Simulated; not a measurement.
Input, command and steps of a relaxation.

```yaml
crystal:
  lattice:
    - [0.0, 2.9014925488, 2.9014925488]
    - [2.9014925488, 0.0, 2.9014925488]
    - [2.9014925488, 2.9014925488, 0.0]
  atoms:
    - { symbol: Cu, position: [0.25, 0.25, 0.25] }
    - { symbol: Cu, position: [0.5, 0.5, 0.5] }
    - { symbol: Se, position: [0.0, 0.0, 0.0] }
basis:
  ecutwfc: 420
kpoints:
  mp_grid: { grid: [12, 12, 12] }
hamiltonian:
  xc: pbe
  dispersion: d3bj
scf:
  occupations: { method: gaussian, width: 0.1 }
output:
  forces: true
  stress: true
  eigenvalues: true
relax:
  adjacent_minimum: "off"
  f_tol: 0.005
  max_steps: 50
  cell: { stress_tol: 0.05 }
```

```bash
dft run input.yaml --threads 1 --pin off --max-ram 2560MiB --backend cpu --events-out ev --progress --plain --runs-dir out
```

Computed with an electronic-structure code, DFT PBE+D3(BJ), scalar-relativistic, plane waves, PAW.

Of 5 frames 5 are shown, positions in Å and forces in eV/Å; the SCF threshold varies from step to step. Steps run on the plane waves of an earlier cell, with a Pulay correction in the pressure. The basis is chosen afresh for the last frame, the zero of the energies, and at times for earlier ones too; energy and pressure step there, also at an unchanged geometry.

```xyz
3
Lattice="0.0000 2.9015 2.9015 2.9015 0.0000 2.9015 2.9015 2.9015 0.0000" Properties=species:S:1:pos:R:3:forces:R:3 pbc="T T T" step=1 free_energy_over_end_meV_per_atom=12.82 pressure_GPa=-4.71
Cu    1.4507    1.4507    1.4507    0.0000    0.0000    0.0000
Cu    2.9015    2.9015    2.9015    0.0000    0.0000    0.0000
Se    0.0000    0.0000    0.0000    0.0000    0.0000    0.0000
3
Lattice="0.0000 2.8664 2.8664 2.8664 0.0000 2.8664 2.8664 2.8664 0.0000" Properties=species:S:1:pos:R:3:forces:R:3 pbc="T T T" step=2 free_energy_over_end_meV_per_atom=0.88 pressure_GPa=-1.57
Cu    1.4332    1.4332    1.4332    0.0000    0.0000    0.0000
Cu    2.8664    2.8664    2.8664    0.0000    0.0000    0.0000
Se    0.0000    0.0000    0.0000    0.0000    0.0000    0.0000
3
Lattice="0.0000 2.8495 2.8495 2.8495 0.0000 2.8495 2.8495 2.8495 0.0000" Properties=species:S:1:pos:R:3:forces:R:3 pbc="T T T" step=3 free_energy_over_end_meV_per_atom=-0.48 pressure_GPa=0.18
Cu    1.4248    1.4248    1.4248    0.0000    0.0000    0.0000
Cu    2.8495    2.8495    2.8495    0.0000    0.0000    0.0000
Se    0.0000    0.0000    0.0000    0.0000    0.0000    0.0000
3
Lattice="0.0000 2.8512 2.8512 2.8512 0.0000 2.8512 2.8512 2.8512 0.0000" Properties=species:S:1:pos:R:3:forces:R:3 pbc="T T T" step=4 free_energy_over_end_meV_per_atom=-0.48 pressure_GPa=-0.01
Cu    1.4256    1.4256    1.4256    0.0000    0.0000    0.0000
Cu    2.8512    2.8512    2.8512    0.0000    0.0000    0.0000
Se    0.0000    0.0000    0.0000    0.0000    0.0000    0.0000
3
Lattice="0.0000 2.8512 2.8512 2.8512 0.0000 2.8512 2.8512 2.8512 0.0000" Properties=species:S:1:pos:R:3:forces:R:3 pbc="T T T" step=5 free_energy_over_end_meV_per_atom=0.00 pressure_GPa=0.02
Cu    1.4256    1.4256    1.4256    0.0000    0.0000    0.0000
Cu    2.8512    2.8512    2.8512    0.0000    0.0000    0.0000
Se    0.0000    0.0000    0.0000    0.0000    0.0000    0.0000
```

It took 68 s on 1 thread of Arm Neoverse V1 (shared host), peak memory 0.42 GiB.